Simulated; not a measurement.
The system is MnNi3.

```
CELL_PARAMETERS angstrom
3.59300 0.00000 0.00000
0.00000 3.59300 0.00000
0.00000 0.00000 3.59300
ATOMIC_POSITIONS crystal
Ni 0.50000 0.50000 0.00000
Ni 0.50000 0.00000 0.50000
Ni 0.00000 0.50000 0.50000
Mn 0.00000 0.00000 0.00000
```

Base run:

| Item | Value |
| --- | --- |
| Program | unnamed code |
| Functional | PBE |
| Potentials or basis | built-in PAW |
| Cutoff | 420 eV (not typed: the program's choice for these potentials) |
| k mesh | 6 × 6 × 6 |
| Occupations | fermi-dirac, width 0.05 eV |
| Spin | collinear spin, ferromagnetic start |
| Starting moments | [2.0, 2.0, 2.0, 8.0] μB |
| Fixed moment | 14 μB |

Its results: pressure 79.8 GPa; site moments Ni +2.42; Mn +4.71 μB.

Problem. After a change of settings the same cell gave: pressure 31.6 GPa; site moments Ni +1.72; Mn +4.23 μB. Which change was it?
A. fixed moment from 14 μB to 5.2 μB; moments at the start from [2.0, 2.0, 2.0, 8.0] to [0.74, 0.74, 0.74, 2.97]
B. fixed moment from 14 μB to 10.5 μB; moments at the start from [2.0, 2.0, 2.0, 8.0] to [1.5, 1.5, 1.5, 6.0]
C. fixed moment from 14 μB to 7 μB; moments at the start from [2.0, 2.0, 2.0, 8.0] to [1.0, 1.0, 1.0, 4.0]
D. fixed moment from 14 μB to 1.8 μB; moments at the start from [2.0, 2.0, 2.0, 8.0] to [0.26, 0.26, 0.26, 1.03]

Solution. B.

Caveats: the pressure on the cell as given is tens of GPa; the total moment is fixed, so each spin has its own Fermi level; the thresholds are loose for stress.

Time and hardware: 7 timed runs behind this (PBE single point; inputs of 4 atoms) needed 3.6 to 5.7 s of wall time each (median 3.9 s), on 2 threads of Arm Neoverse V1. Launch command: `dft run input.yaml --threads 2 --pin off --max-ram 5632MiB --backend cpu --events-out ev --progress --plain --runs-dir out`. The hosts were shared, so the times are rough. The program was a development build.
